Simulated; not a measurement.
input.yaml

```yaml
crystal:
  lattice:
    - [0.0, 4.6000578039, 4.6000578039]
    - [4.6000578039, 0.0, 4.6000578039]
    - [4.6000578039, 4.6000578039, 0.0]
  atoms:
    - { symbol: Cs, position: [0.25, 0.25, 0.25] }
    - { symbol: Cs, position: [0.75, 0.75, 0.75] }
    - { symbol: Na, position: [0.5, 0.5, 0.5] }
    - { symbol: "Y", position: [0.0, 0.0, 0.0] }
    - { symbol: F, position: [0.7617742108, 0.2382257892, 0.2382257892] }
    - { symbol: F, position: [0.2382257892, 0.7617742108, 0.2382257892] }
    - { symbol: F, position: [0.2382257892, 0.7617742108, 0.7617742108] }
    - { symbol: F, position: [0.7617742108, 0.2382257892, 0.7617742108] }
    - { symbol: F, position: [0.2382257892, 0.2382257892, 0.7617742108] }
    - { symbol: F, position: [0.7617742108, 0.7617742108, 0.2382257892] }
basis:
  ecutwfc: 500
kpoints:
  mp_grid: { grid: [4, 4, 4] }
  band_path:
    path:
      - [[0.0, 0.0, 0.0], [0.5, 0.0, 0.5], [0.625, 0.25, 0.625]]
      - [[0.375, 0.375, 0.75], [0.0, 0.0, 0.0], [0.5, 0.5, 0.5], [0.5, 0.25, 0.75], [0.5, 0.0, 0.5]]
    npoints: 14
hamiltonian:
  xc: r2scan
scf:
  occupations: { method: gaussian, width: 0.02 }
  n_extra_bands: 25
output:
  forces: true
  stress: true
  eigenvalues: true
  populations: true
  dos: { projected: true, de: 0.02, nscf_kmesh: { grid: [6, 6, 6] } }
  bader: true
  write_density: true
  write_potential: true
  elf: true
  volumetric_format: npy
```

Command:
```bash
dft run input.yaml --threads 2 --pin off --max-ram 5120MiB --backend cpu --events-out ev --progress --plain --runs-dir out
```

Computed with an electronic-structure code, DFT r2SCAN, scalar-relativistic, plane waves, PAW.

From the run's log, abridged (final results; tables in files aren't shown):

```
SCF 1 converged in 7 iterations: F = -21597.296161 eV  dr2 = 9.99e-9
SCF converged after 7 iterations
Free energy (F): -21597.296161 eV
Harris-Foulkes:  -21597.296161 eV  (|F-HF|=3.08e-9)
Internal energy: -21597.296161 eV  (E = F + TS)
E sigma→0 (E₀):  -21597.296161 eV
Fermi energy:    5.201834 eV
--- Per-component energies (eV) ---
  E_band       = -683.705624
  E_kinetic    = 1961.968270
  E_local      = -6458.663631  (includes V_loc(G=0)·N_el)
  E_nonlocal   = 659.367337
  E_hartree    = 2443.409645
  E_xc         = -1011.482762
  E_vxc        = -1260.261058  (∫ρ·V_xc dr)
  E_paw        = -14512.757441  (= ΣΔE_a)
  E_vpaw       = -556.569206  (= ΣTr[D̂ρ^β])
  E_aug_tail   = 0.006006  (compensation charges beyond the density's cutoff)
  E_vtau       = 83.622080  (kinetic-family band-sum trace: ∫τ·v_τ [+ j·A + Jᵃ·Aᵃ] dr)
  E_ewald      = -4678.874774
  E_core_change = -0.268811  (= ΣΔE_core)
  E_smearing   =  0.000000  (= −TS)
--- Forces (eV/Å), atoms counted from 1 ---
  atom   1  Cs     0.00000000     0.00000000     0.00000000
  atom   2  Cs     0.00000000     0.00000000     0.00000000
  atom   3  Na     0.00000000     0.00000000     0.00000000
  atom   4  Y      0.00000000     0.00000000     0.00000000
  atom   5  F     -0.04610189     0.00000000     0.00000000
  atom   6  F      0.00000000    -0.04610189     0.00000000
  atom   7  F      0.04610189     0.00000000     0.00000000
  atom   8  F      0.00000000     0.04610189     0.00000000
  atom   9  F      0.00000000     0.00000000    -0.04610189
  atom  10  F      0.00000000     0.00000000     0.04610189
--- Stress (GPa, compression-positive) ---
       -1.949600       0.000000       0.000000
        0.000000      -1.949600       0.000000
        0.000000       0.000000      -1.949600
  P = ⅓ Tr σ = -1.9496 GPa (-19.496 kbar)
--- Band table (eV; the first three rows and the last of 8) ---
  k-point 0: bands = ["-47.6710", "-37.8308", "-19.6067", "-19.6067", "-19.6067", "-18.9797", "-18.8734", "-18.8734", "-18.0733", "-18.0733", "-18.0733", "-16.3428", "-16.3428", "-16.3428", "-16.3409", "-16.3370", "-3.3179", "-3.3179", "-3.3179", "-2.9132", "-2.9132", "-2.9132", "-0.2762", "0.0355", "0.0355", "0.7169", "0.7169", "0.7169", "0.7675", "0.7675", "0.7675", "0.9605", "0.9605", "0.9605", "1.2432", "1.2432", "1.2432", "1.3332", "1.3332", "1.3332", "9.0704", "10.2607", "10.2607", "10.2607", "10.2711", "10.2711", "11.0136", "11.0136", "11.0136", "13.7295", "13.7295", "13.7295", "14.1479", "14.1479", "14.7724", "14.7724", "14.8484", "15.6495", "15.9213", "15.9213", "15.9213", "16.6771" ...
  k-point 1: bands = ["-47.6710", "-37.8308", "-19.6134", "-19.5908", "-19.5908", "-18.9764", "-18.9134", "-18.9134", "-18.0476", "-18.0459", "-18.0459", "-16.3823", "-16.3492", "-16.3459", "-16.3459", "-16.3235", "-3.2288", "-3.2288", "-3.1307", "-2.9358", "-2.9358", "-2.8441", "-0.1567", "-0.0197", "-0.0197", "0.4726", "0.6159", "0.6379", "0.6379", "0.8417", "0.8417", "0.9249", "0.9249", "0.9883", "1.0034", "1.1940", "1.1940", "1.2874", "1.2875", "1.2875", "9.7089", "10.2764", "10.2764", "10.3034", "10.7194", "10.7194", "11.3317", "11.4294", "11.4294", "13.1517", "13.3459", "13.3459", "13.7592", "13.7592", "14.1490", "14.1490", "14.3326", "15.2199", "16.3317", "16.8216", "16.8216", "17.110 ...
  k-point 2: bands = ["-47.6710", "-37.8308", "-19.6200", "-19.5734", "-19.5734", "-18.9731", "-18.9531", "-18.9531", "-18.0214", "-18.0202", "-18.0202", "-16.4096", "-16.3573", "-16.3489", "-16.3489", "-16.3229", "-3.0685", "-3.0685", "-3.0279", "-3.0279", "-2.8516", "-2.8341", "-0.0704", "-0.0704", "-0.0473", "0.3195", "0.4030", "0.5544", "0.5544", "0.6977", "0.8584", "0.8584", "0.9488", "0.9488", "1.0690", "1.1648", "1.1648", "1.2188", "1.2217", "1.2217", "10.3037", "10.3037", "10.4544", "10.9127", "10.9388", "11.6438", "11.6438", "11.7921", "11.7921", "12.5788", "12.5788", "13.0274", "13.0274", "13.0840", "13.3061", "14.2045", "14.2045", "15.4488", "16.6181", "16.9858", "17.2615", "17.26 ...
  k-point 7: bands = ["-47.6710", "-37.8308", "-19.6152", "-19.6152", "-19.5879", "-18.9577", "-18.9094", "-18.8781", "-18.0728", "-18.0728", "-18.0205", "-16.3910", "-16.3910", "-16.3569", "-16.3163", "-16.3163", "-3.0734", "-3.0459", "-2.9747", "-2.9747", "-2.7653", "-2.7327", "-0.2962", "-0.0642", "0.1390", "0.2120", "0.2120", "0.5059", "0.6888", "0.6888", "0.7668", "0.9495", "0.9495", "0.9941", "0.9941", "1.0024", "1.0647", "1.0680", "1.2544", "1.2544", "10.4360", "10.4360", "10.4503", "11.0420", "11.2847", "11.2847", "11.4907", "11.9742", "11.9742", "13.0454", "13.0850", "13.1995", "13.1995", "13.4781", "13.9290", "14.4524", "14.4860", "15.2224", "15.2224", "15.9696", "16.3315", "16.645 ...
--- Löwdin populations: 10 sites ---
  site symbol q [e]
     0     Cs      8.0549
     1     Cs      8.0549
     2     Na      8.2257
     3      Y      9.6320
     4      F      7.6274
     5      F      7.6274
     6      F      7.6274
     7      F      7.6274
     8      F      7.6274
     9      F      7.6274
  spilling = 0.003350 (of n_electrons = 80.000000)
--- Bader charges: 10 sites ---
  site symbol charge [e]  shift [e]
     0     Cs      0.9140     0.0000
     1     Cs      0.9140     0.0000
     2     Na      0.9151     0.0005
     3      Y      2.3566     0.0000
     4      F     -0.8499     0.0001
     5      F     -0.8499     0.0001
     6      F     -0.8499     0.0001
     7      F     -0.8499     0.0001
     8      F     -0.8499     0.0001
     9      F     -0.8499     0.0001
  estimated error of the sums over rays = 2.1e-4 e
```

The calculation finished and met its thresholds.

It took 3 min on 2 threads of AMD EPYC (Zen 3), with other jobs on the host, peak memory 1.3 GiB.